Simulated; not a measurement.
A relaxation computed with an electronic-structure code, from input to last step.

```yaml
crystal:
  lattice:
    - [6.8122569341, -0.1620770922, 5.8827922135]
    - [6.0201104289, 0.1970260882, -5.1132727263]
    - [-6.3973650852, 6.4537178377, -0.5725987946]
  atoms:
    - { symbol: Ge, position: [0.2772364078, 0.3536517009, 0.6627881418] }
    - { symbol: Ge, position: [0.6668244651, 0.0706860605, 0.6561511796] }
    - { symbol: Pt, position: [0.9176742232, 0.9102066824, 0.6307980448] }
    - { symbol: Pt, position: [0.1689997414, 0.6488866707, 0.6372839649] }
    - { symbol: Pt, position: [0.8521603485, 0.4104417141, 0.5186979403] }
    - { symbol: Ge, position: [0.1660292061, 0.0326925854, 0.3338970514] }
    - { symbol: Pt, position: [0.3857865429, 0.7911974158, 0.3938844162] }
    - { symbol: Ge, position: [0.6381820624, 0.6387862852, 0.3662128014] }
    - { symbol: Ge, position: [0.3209811981, 0.0923453166, 0.1384468308] }
    - { symbol: Ge, position: [0.5817355019, 0.8582722884, 0.0398505497] }
    - { symbol: Ge, position: [0.8179408254, 0.6426329331, 0.9701576005] }
    - { symbol: Ge, position: [0.0802726038, 0.4556735468, 0.1451079347] }
    - { symbol: Ge, position: [0.0038971206, 0.741200617, 0.8527726071] }
    - { symbol: Ge, position: [0.1313877435, 0.3908582783, 0.8673076884] }
    - { symbol: Ge, position: [0.2705867683, 0.0381042394, 0.7950897198] }
    - { symbol: Pt, position: [0.57309474, 0.9928111597, 0.8369902101] }
    - { symbol: Ge, position: [0.5973509131, 0.4837932747, 0.0002592864] }
    - { symbol: Ge, position: [0.8047939685, 0.2788393671, 0.1791750047] }
    - { symbol: Pt, position: [0.9813788523, 0.1007544865, 0.0290238675] }
    - { symbol: Pt, position: [0.3518737351, 0.7183601333, 0.0459645828] }
    - { symbol: Ge, position: [0.6097386145, 0.3475415153, 0.5557578179] }
    - { symbol: Ge, position: [0.8445924615, 0.0544682417, 0.4128106228] }
    - { symbol: Pt, position: [0.0487679827, 0.8115682285, 0.3799291498] }
    - { symbol: Ge, position: [0.3973570614, 0.6135170314, 0.5592143239] }
  symmetry: { detect: false }
basis:
  ecutwfc: 420
kpoints:
  mp_grid: { grid: [3, 3, 3] }
hamiltonian:
  xc: pbe
scf:
  occupations: { method: gaussian, width: 0.1 }
  lower_state_search: "off"
output:
  forces: true
  stress: true
  eigenvalues: true
relax:
  adjacent_minimum: "off"
  f_tol: 0.04
  max_steps: 25
  cell: { stress_tol: 0.3 }
```

```bash
dft run input.yaml --threads 4 --pin off --max-ram 9216MiB --backend cpu --events-out ev --progress --plain --runs-dir out
```

The calculation used DFT PBE, scalar-relativistic, plane waves, PAW.

Of 6 frames 5 are shown, positions in Å and forces in eV/Å; the SCF threshold varies from step to step. Steps run on the plane waves of an earlier cell, with a Pulay correction in the pressure. The basis is chosen afresh for the last frame, the zero of the energies, and at times for earlier ones too; energy and pressure can step there, also at an unchanged geometry. Where two frames share a geometry here, they differ by under 2 meV/atom and 0.3 GPa. The mark taken_back stands on steps that the optimiser undid.

```xyz
24
Lattice="6.8123 -0.1621 5.8828 6.0201 0.1970 -5.1133 -6.3974 6.4537 -0.5726" Properties=species:S:1:pos:R:3:forces:R:3 pbc="T T T" step=1 free_energy_over_end_meV_per_atom=1.90 pressure_GPa=0.09
Ge   -0.2225    4.3022   -0.5569   -0.0359    0.0866   -0.0407
Ge    0.7705    4.1405    3.1856   -0.0137    0.0762    0.0653
Pt    7.6955    4.1016    0.3832    0.0621   -0.0546   -0.0328
Pt    0.9807    4.2133   -2.6887   -0.0875   -0.1181   -0.0975
Pt    4.9577    3.2903    2.6174   -0.0260   -0.0362    0.0154
Ge   -0.8082    2.1344    0.6184    0.0336   -0.1210   -0.0702
Pt    4.8713    2.6354   -2.0016    0.0124   -0.0626   -0.0423
Ge    5.8502    2.3859    0.2783    0.0452    0.0014    0.0653
Ge    1.8568    0.8597    1.3368   -0.0457    0.0688    0.0965
Ge    8.8749    0.3320   -0.9892    0.0490    0.0096   -0.0964
Ge    3.2343    6.2552    0.9703    0.0023    0.0005    0.0438
Ge    2.3617    1.0133   -1.9408   -0.1167    0.0763   -0.0202
Ge   -0.9668    5.6490   -4.2553    0.0772    0.0714   -0.0377
Ge   -2.3004    5.6531   -1.7223    0.1303   -0.0561    0.0569
Ge   -3.0138    5.0949    0.9417    0.0449   -0.0265   -0.0509
Pt    4.5264    5.5044   -2.1844   -0.0085    0.0208    0.0579
Ge    6.9801    0.0002    1.0402   -0.0527    0.0579    0.1146
Ge    6.0149    1.0808    3.2061    0.1049    0.0220    0.0032
Pt    7.1063    0.0481    5.2414   -0.1092    0.0441    0.0062
Pt    6.4276    0.3811   -1.6295   -0.0637    0.0283   -0.0152
Ge    2.6905    3.5564    1.4917    0.0261   -0.0955   -0.0259
Ge    3.4406    2.5380    4.4537    0.0427   -0.0635   -0.1060
Pt    2.7874    2.6040   -4.0804    0.0059    0.0693    0.1151
Ge    2.8228    3.6655   -1.1197   -0.0770    0.0010   -0.0044
24
Lattice="6.8391 -0.1725 5.8491 6.0579 0.1719 -5.1014 -6.4478 6.4633 -0.5512" Properties=species:S:1:pos:R:3:forces:R:3 pbc="T T T" step=2 free_energy_over_end_meV_per_atom=0.56 pressure_GPa=0.05
Ge   -0.2393    4.3110   -0.5583   -0.0126    0.0579   -0.0282
Ge    0.7510    4.1554    3.1738   -0.0051   -0.0134    0.0169
Pt    7.7464    4.0670    0.3636    0.0419   -0.0158   -0.0954
Pt    0.9536    4.1683   -2.6985   -0.0444    0.0202    0.0707
Pt    4.9668    3.2747    2.5987   -0.0327    0.0029   -0.0283
Ge   -0.8255    2.1271    0.6070   -0.0204    0.0037    0.0109
Pt    4.8866    2.6123   -1.9978    0.0503   -0.0065    0.0161
Ge    5.8897    2.3661    0.2800    0.0021    0.0320   -0.0231
Ge    1.8421    0.8674    1.3575    0.0290    0.0254    0.0445
Ge    8.9197    0.2935   -1.0117    0.0065   -0.0010   -0.0146
Ge    3.2320    6.2392    0.9862   -0.0324   -0.0200    0.0088
Ge    2.3521    1.0059   -1.9275    0.0041   -0.0061   -0.0180
Ge   -0.9605    5.6370   -4.2342    0.0261   -0.0290    0.0182
Ge   -2.3100    5.6516   -1.7009   -0.0081    0.0080    0.0275
Ge   -3.0412    5.1069    0.9495    0.0034   -0.0013   -0.0501
Pt    4.5385    5.4954   -2.1610   -0.0169   -0.0614    0.0104
Ge    7.0170   -0.0098    1.0505    0.0486   -0.0050    0.0219
Ge    6.0570    1.0863    3.1914    0.0185    0.0522   -0.0225
Pt    7.1250    0.0430    5.2142   -0.0260   -0.0365    0.0489
Pt    6.4580    0.3621   -1.6215   -0.0091   -0.0245    0.0130
Ge    2.6893    3.5233    1.4829   -0.0027   -0.0240   -0.0155
Ge    3.4528    2.5168    4.4243   -0.0291   -0.0034   -0.0219
Pt    2.8118    2.5958   -4.0529    0.0052    0.0399    0.0082
Ge    2.8131    3.6408   -1.1343    0.0037    0.0059    0.0016
24
Lattice="6.8568 -0.1701 5.8446 6.0811 0.1706 -5.1062 -6.4676 6.4456 -0.5451" Properties=species:S:1:pos:R:3:forces:R:3 pbc="T T T" step=3 free_energy_over_end_meV_per_atom=0.18 pressure_GPa=-0.04
Ge   -0.2440    4.3221   -0.5602   -0.0090    0.0273   -0.0064
Ge    0.7513    4.1452    3.1697   -0.0084   -0.0031   -0.0084
Pt    7.7866    4.0569    0.3443    0.0283    0.0075   -0.0273
Pt    0.9495    4.1513   -2.6990   -0.0209   -0.0090    0.0306
Pt    4.9684    3.2641    2.5876    0.0012    0.0139   -0.0325
Ge   -0.8346    2.1321    0.6054   -0.0191   -0.0016    0.0012
Pt    4.9087    2.6015   -2.0014    0.0313    0.0026    0.0010
Ge    5.9188    2.3713    0.2736   -0.0133   -0.0039    0.0024
Ge    1.8398    0.8713    1.3825   -0.0030   -0.0104   -0.0231
Ge    8.9491    0.2785   -1.0235   -0.0001   -0.0139    0.0013
Ge    3.2424    6.2150    0.9911   -0.0197    0.0002   -0.0042
Ge    2.3445    1.0007   -1.9327    0.0120   -0.0103    0.0003
Ge   -0.9462    5.6122   -4.2255    0.0221   -0.0360    0.0214
Ge   -2.3183    5.6419   -1.6953   -0.0373   -0.0025   -0.0020
Ge   -3.0496    5.0974    0.9434    0.0004    0.0105   -0.0191
Pt    4.5559    5.4755   -2.1670    0.0014   -0.0233    0.0008
Ge    7.0573    0.0020    1.0605    0.0389   -0.0080    0.0081
Ge    6.0829    1.0920    3.1929   -0.0186    0.0218   -0.0095
Pt    7.1382    0.0454    5.2231   -0.0004   -0.0057    0.0424
Pt    6.4783    0.3548   -1.6118   -0.0145    0.0096    0.0078
Ge    2.6898    3.5012    1.4715    0.0127    0.0055    0.0162
Ge    3.4599    2.5004    4.4132   -0.0056    0.0195    0.0152
Pt    2.8259    2.5951   -4.0550    0.0035    0.0285    0.0011
Ge    2.8231    3.6262   -1.1459    0.0181   -0.0194   -0.0171
24
Lattice="6.8860 -0.1664 5.8339 6.0939 0.1887 -5.0812 -6.4772 6.4274 -0.5611" Properties=species:S:1:pos:R:3:forces:R:3 pbc="T T T" step=4 free_energy_over_end_meV_per_atom=1.39 pressure_GPa=0.13 taken_back
Ge   -0.2823    4.3686   -0.5653    0.0262   -0.0171    0.0467
Ge    0.7617    4.1541    3.1631   -0.0108   -0.0232    0.0185
Pt    7.8745    4.0709    0.3436   -0.0399   -0.0222   -0.0501
Pt    0.9384    4.1574   -2.6787    0.1059   -0.0225   -0.0291
Pt    4.9850    3.2276    2.5228    0.0430    0.0072    0.0675
Ge   -0.8113    2.1548    0.5894   -0.0391    0.0265    0.0573
Pt    4.9424    2.6192   -1.9895    0.0252    0.0515   -0.0187
Ge    6.0049    2.3734    0.2606   -0.1042   -0.0017    0.0074
Ge    1.8266    0.8857    1.4144    0.0047    0.0950   -0.0495
Ge    8.9168    0.3088   -1.0841    0.0104   -0.0568    0.0497
Ge    3.3322    6.2701    0.9272    0.0061   -0.1200   -0.0275
Ge    2.3107    1.0041   -1.9410   -0.0192    0.0907   -0.0062
Ge   -0.8810    5.5755   -4.1862   -0.0445   -0.0051    0.0093
Ge   -2.4122    5.5924   -1.7761    0.0859    0.0387    0.1017
Ge   -3.0039    5.1186    0.9004   -0.0271   -0.0876    0.0508
Pt    4.5350    5.4553   -2.1009   -0.0134    0.0336   -0.0298
Ge    7.1632   -0.0230    1.1126    0.0050    0.0421    0.0219
Ge    6.0687    1.0534    3.1885    0.0674    0.0092   -0.0491
Pt    7.1607    0.0436    5.2394   -0.0486    0.0160   -0.0270
Pt    6.4185    0.3494   -1.5133    0.0932   -0.0039   -0.0432
Ge    2.6970    3.5323    1.4607    0.0020   -0.0734    0.0062
Ge    3.5252    2.4748    4.4036   -0.0792    0.0313   -0.0240
Pt    2.8609    2.6351   -4.0213   -0.0537    0.0288   -0.0432
Ge    2.8228    3.6011   -1.1406    0.0047   -0.0374   -0.0396
24
Lattice="6.8752 -0.1695 5.8359 6.0979 0.1744 -5.0991 -6.4828 6.4323 -0.5464" Properties=species:S:1:pos:R:3:forces:R:3 pbc="T T T" step=6 free_energy_over_end_meV_per_atom=0.00 pressure_GPa=0.01
Ge   -0.2545    4.3461   -0.5547   -0.0016   -0.0051    0.0006
Ge    0.7556    4.1429    3.1572    0.0026   -0.0149    0.0058
Pt    7.8223    4.0516    0.3334   -0.0069    0.0191    0.0107
Pt    0.9455    4.1389   -2.6868    0.0086    0.0041   -0.0085
Pt    4.9786    3.2538    2.5714   -0.0002   -0.0084   -0.0015
Ge   -0.8441    2.1416    0.5933   -0.0009    0.0056    0.0043
Pt    4.9376    2.5998   -2.0052    0.0121    0.0150   -0.0082
Ge    5.9428    2.3699    0.2715    0.0195   -0.0089   -0.0063
Ge    1.8325    0.8773    1.3847   -0.0040   -0.0160    0.0068
Ge    8.9648    0.2750   -1.0408   -0.0095   -0.0068    0.0118
Ge    3.2749    6.2095    0.9772   -0.0042   -0.0147   -0.0121
Ge    2.3296    0.9967   -1.9352   -0.0080   -0.0010    0.0021
Ge   -0.9206    5.5882   -4.2038    0.0146    0.0003    0.0106
Ge   -2.3454    5.6323   -1.7044    0.0074   -0.0048    0.0036
Ge   -3.0529    5.0956    0.9298   -0.0061    0.0020    0.0089
Pt    4.5624    5.4582   -2.1598    0.0021    0.0209   -0.0103
Ge    7.1178    0.0076    1.0806   -0.0017    0.0054   -0.0064
Ge    6.0902    1.0865    3.1882   -0.0060   -0.0044   -0.0012
Pt    7.1444    0.0442    5.2276    0.0038    0.0047    0.0012
Pt    6.4843    0.3530   -1.5832   -0.0015   -0.0008   -0.0082
Ge    2.7015    3.4933    1.4650   -0.0109    0.0182   -0.0072
Ge    3.4749    2.4889    4.4026   -0.0059    0.0060    0.0063
Pt    2.8360    2.6045   -4.0458    0.0053   -0.0002   -0.0021
Ge    2.8369    3.6018   -1.1540   -0.0085   -0.0155   -0.0008
```

It took 100 s on 4 threads of AMD EPYC 9R45 96-Core Processor (Zen 5), on a shared host, peak memory 2.8 GiB.

The k mesh is coarse. Spin–orbit coupling is left out, which can shift energies with elements as heavy as these.